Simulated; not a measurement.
Input and command of a calculation (plane waves; scalar-relativistic PAW potentials unless the input names others):

```yaml
crystal:
  lattice:
    - [7.7365256449, 0.0, 5.0662400534]
    - [-7.7365256449, 0.0, 5.0662400534]
    - [0.0, -7.7365256449, -5.0662400534]
  atoms:
    - { symbol: Ti, position: [0.926678502, 0.426678502, 0.25], spin: 3.0 }
    - { symbol: Sn, position: [0.243689708, 0.743689708, 0.7476774856] }
    - { symbol: Sn, position: [0.243689708, 0.2460122224, 0.25] }
    - { symbol: Sn, position: [0.7460122224, 0.743689708, 0.25] }
    - { symbol: Sn, position: [0.9942802575, 0.9942802575, 0.75] }
    - { symbol: Sn, position: [0.4942802575, 0.4942802575, 0.75] }
    - { symbol: Sn, position: [0.4963682691, 0.9963682691, 0.25] }
    - { symbol: Sn, position: [0.7460122224, 0.2460122224, 0.7523225145] }
    - { symbol: Sn, position: [0.5039672679, 0.7588034147, 0.4951638532] }
    - { symbol: Sn, position: [0.7579982973, 0.0008182999, 0.9928200025] }
    - { symbol: Sn, position: [0.7579982973, 0.5151782948, 0.5071799975] }
    - { symbol: Sn, position: [0.2588034147, 0.0039672679, 0.4951638532] }
    - { symbol: Sn, position: [0.5008182998, 0.2579982973, 0.9928200025] }
    - { symbol: Sn, position: [0.0136395615, 0.7588034147, 1.0048361468] }
    - { symbol: Sn, position: [0.0151782948, 0.2579982973, 0.5071799975] }
    - { symbol: Sn, position: [0.2588034147, 0.5136395615, 1.0048361468] }
    - { symbol: O, position: [-0.0024678835, 0.2535498455, 0.25] }
    - { symbol: O, position: [0.2518965413, 0.5027378714, 0.7487322157] }
    - { symbol: O, position: [0.253701936, 1.0043027104, 0.25] }
    - { symbol: O, position: [0.7535498455, 0.4975321165, 0.25] }
    - { symbol: O, position: [0.0027378714, 0.7518965413, 0.7487322157] }
    - { symbol: O, position: [0.5040056558, 0.2531643257, 0.7512677844] }
    - { symbol: O, position: [0.5043027104, 0.753701936, 0.25] }
    - { symbol: O, position: [0.7531643257, 0.0040056558, 0.7512677844] }
    - { symbol: O, position: [0.2518965413, 0.2531643257, 0.4991586699] }
    - { symbol: O, position: [0.5040056558, 0.5027378714, 1.0008413301] }
    - { symbol: O, position: [0.5043027104, 0.0043027104, 0.5006007744] }
    - { symbol: O, position: [-0.0024678835, 0.4975321165, 0.493982271] }
    - { symbol: O, position: [0.253701936, 0.753701936, 0.9993992256] }
    - { symbol: O, position: [0.7535498455, 0.2535498455, 1.006017729] }
    - { symbol: O, position: [0.7531643257, 0.7518965413, 0.4991586699] }
    - { symbol: O, position: [0.0027378714, 0.0040056558, 1.0008413301] }
  host:
    lattice:
      - [3.8682628224, 0.0, 0.0]
      - [0.0, 3.8682628224, 0.0]
      - [0.0, 0.0, 5.0662400534]
    atoms:
      - { symbol: Sn, position: [0.0, 0.5, 0.2287756892] }
      - { symbol: Sn, position: [0.5, 0.0, 0.7712243108] }
      - { symbol: O, position: [0.5, 0.5, 0.0] }
      - { symbol: O, position: [0.0, 0.0, 0.0] }
total_charge: -1
basis:
  ecutwfc: 420
  xc_grid: 2
kpoints:
  mp_grid: { grid: [3, 3, 3], shift: [0.0, 0.0, 0.0] }
hamiltonian:
  xc: pbe
scf:
  occupations: { method: gaussian, width: 0.02 }
  max_iter: 80
output:
  forces: true
  eigenvalues: true
magnetization:
  spin_polarized: true
accuracy: 2.5
```

```bash
dft run input.yaml --threads 4 --pin off --max-ram 10240MiB --backend cpu --events-out ev --progress --plain --runs-dir out
```

Question: Will this input run?

Answer: The program refuses it, because of a value of the wrong type (accuracy: not typed → 2.5). Without that key it is accepted.

Abridged log:
```
Error: YAML parse error: error: line 65 column 1: unknown variant `2.5`, expected one of low, medium, high
  --> <input>:65:1
   |
63 | magnetization:
64 |   spin_polarized: true
65 | accuracy: 2.5
   | ^ unknown variant `2.5`, expected one of low, medium, high
```